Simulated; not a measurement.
input.yaml for CaSi$_{2}$

```yaml
crystal:
  lattice:
    - [1.9191307342, 1.108010646, 5.2785132902]
    - [-1.9191307342, 1.108010646, 5.2785132902]
    - [0.0, -2.216021292, 5.2785132902]
  atoms:
    - { symbol: Ca, position: [0.0, 0.0, 0.0] }
    - { symbol: Si, position: [0.80316045, 0.80316045, 0.80316045] }
    - { symbol: Si, position: [0.19683955, 0.19683955, 0.19683955] }
basis:
  ecutwfc: "30 Ry"
kpoints:
  mp_grid: { grid: [3, 3, 3] }
hamiltonian:
  xc: pbe
scf:
  occupations: { method: cold }
  max_iter: 60
output:
  forces: true
  stress: false
  eigenvalues: true
  dos: {}
```

Command:

```bash
dft run input.yaml --threads 1 --pin off --max-ram 1331MiB --backend cpu --events-out ev --progress --plain --runs-dir out
```

From the log (HF is the Harris–Foulkes energy, dr2 the density residual in eV):

```text
Warning: basis.ecutwfc = 408.1707 eV is below the records' recommended 420 eV, and the density's cutoff is lower with it unless basis.ecutrho_ratio is high enough to keep the records' density cutoff: compare with a run at a higher cutoff
basis.fft_grid_basis auto: the FFT boxes are laid along the combinations [[1, 0, -1], [0, 1, -1], [0, 0, 1]] of the cell's own vectors, 3.838, 3.838 and 5.725 Å long. The dense box has 27×27×40 points. Along the cell's own vectors, as sized, it would have 40×40×40, 2.19 times as many. Of the 12 symmetry operations that the crystal satisfies within crystal.symmetry.tolerance (time reversal apart …
Pseudopotential: Ca, paw, valence charge 10, recommended cutoff 420 eV (normal)
Pseudopotential: Si, paw, valence charge 4, recommended cutoff 420 eV (normal)
Crystal: 3 atoms, lattice volume = 67.346 Å³
Basis set: ecut = 408.1707 eV, 1241 PW (Γ), FFT grids on a1−a3, a2−a3, a3, exchange–correlation on 54×54×80 points (8 copies of the dense FFT grid, shifted against one another)
Bands: 13, of which v1, the nominal top of the filled ones, is band 9 counted from 1 (8 counted from 0)
Symmetry: 12 space group operations
Space group: R-3m (ITA 166), of the structure as read, at distance tolerance 4.1e-5 Å
k-points: 6 of 27
Initial density: superposition of atomic densities, corrected by the library's trained network
SCF iter   1: HF=-3089.176192 eV  Δρ=4.32e-3  dr2=2.04e-2
SCF iter   2: HF=-3089.176449 eV  S|Δr|=   5.34e-3  Δρ=1.85e-3  dr2=3.66e-3
SCF iter   3: HF=-3089.172498 eV  S|Δr|=   7.62e-3  Δρ=8.77e-4  dr2=7.84e-4
SCF iter   4: HF=-3089.174029 eV  S|Δr|=   2.87e-3  Δρ=1.47e-4  dr2=1.24e-5
   ...
SCF iter   8: HF=-3089.198097 eV  Δρ=5.52e-5  dr2=7.37e-7
SCF iter   9: HF=-3089.198098 eV  S|Δr|=   2.40e-8  Δρ=1.42e-5  dr2=1.87e-7
SCF iter  10: F=-3089.198098 eV  HF=-3089.198098 eV  S|Δr|=   3.33e-9  Δρ=4.92e-6  dr2=3.47e-8
SCF 1 converged in 10 iterations: F = -3089.198098 eV  dr2 = 3.47e-8
SCF converged after 10 iterations
Stability not checked: this state was not tested for a lower state beside it, because cold or Methfessel-Paxton smearing, or corrected tetrahedra, fill the levels in a way that the test cannot read (fill_not_monotonic; see scf.lower_state_search)
Free energy (F): -3089.198098 eV
F+E_penalty+E_count: -3089.198099 eV  (lagrangian_ev)
E sigma→0 (E₀):  -3089.198098 eV
Fermi energy:    7.324409 eV
Smearing:        width narrowed from 0.1000 eV (input) to 0.0515 eV after iteration 7, whose occupations did not sum to the number of electrons (Fermi level in a gap)
Step filling:    the computed levels leave a gap of 0.4006 eV = 7.8 smearing widths at the electron count; against every level under it full and every level over it empty, smearing changes F+E_penalty+E_count by +2.06e-8 meV and its σ→0 estimate by -6.58e-7 meV
--- Forces (eV/Å), atoms counted from 1 ---
  atom   1  Ca     0.00000000     0.00000000     0.00000000
  atom   2  Si     0.00000000    -0.00000000    -0.02458477
  atom   3  Si    -0.00000000     0.00000000     0.02458477
```

The inputs are trials, many of them unsound on purpose. Their numbers show the effect of the settings and aren't properties of the material.

Of two timed runs behind this (PBE single point; inputs of 3 atoms), the shorter took 2 s of wall time and the longer 3.8 s, on one thread (processor not recorded). The program was a development build.
